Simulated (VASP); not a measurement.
HfGeTe:

```
Hf Te Ge
1.0
     3.87000    0.00000    0.00000
     0.00000    3.87000    0.00000
     0.00000    0.00000    8.50000
Hf Te Ge
2 2 2
Direct
  0.50000 0.00000 0.75900
  0.00000 0.50000 0.24100
  0.50000 0.00000 0.38000
  0.00000 0.50000 0.62000
  0.50000 0.50000 0.00000
  0.00000 0.00000 0.00000
```

```yaml
Program: VASP 6.6.1
Task: single point
Functional: PBE
Potentials_or_basis: VASP PAW PBE potentials, release 64 (Hf_pv, Te, Ge_d)
Cutoff: 520 eV
k_mesh: 7 × 7 × 3
Occupations: fermi-dirac, width 0.05 eV
Spin: no spin polarisation
```

On this cell: pressure 2.1 GPa; largest force 0.724 eV/Å; band gap on the k mesh none (metal or under the smearing width).

The same run follows on a disturbed copy (atoms moved at random, drawn with an rms of 0.05 Å):

```
Hf Te Ge
1.0
     3.87000    0.00000    0.00000
     0.00000    3.87000    0.00000
     0.00000    0.00000    8.50000
Hf Te Ge
2 2 2
Direct
  0.49564 0.00082 0.75441
  0.00841 0.50584 0.24348
  0.49879 0.98261 0.38160
  0.98710 0.49291 0.61475
  0.50068 0.50539 0.99958
  0.00500 0.99359 0.00330
```

**Question.** What does the disturbed cell give?

**Answer.** The energy (extrapolated to zero smearing) moves by +5.9 meV/atom; pressure 1.9 GPa; largest force 0.823 eV/Å; band gap on the k mesh none (metal or under the smearing width).

Forces on the atoms (eV/Å):
```
Hf  -0.049 -0.102 -0.252
Hf  -0.306 -0.598  0.476
Te   0.072  0.571 -0.296
Te   0.298  0.050  0.478
Ge   0.107 -0.146 -0.076
Ge  -0.121  0.226 -0.331
```

Stress tensor (GPa, compression positive):
```
 1.65  0.12 -0.11
 0.12  1.93 -0.26
-0.11 -0.26  2.09
```

Of two timed runs behind this (PBE single point; inputs of 6 atoms), the shorter took 2.7 min of wall time and the longer 8.4 min, on one MPI rank of AMD EPYC 7R13 (Zen 3). Launch command: `mpirun -np 1 vasp_std > vasp.out`. The hosts were shared, so the times are rough.
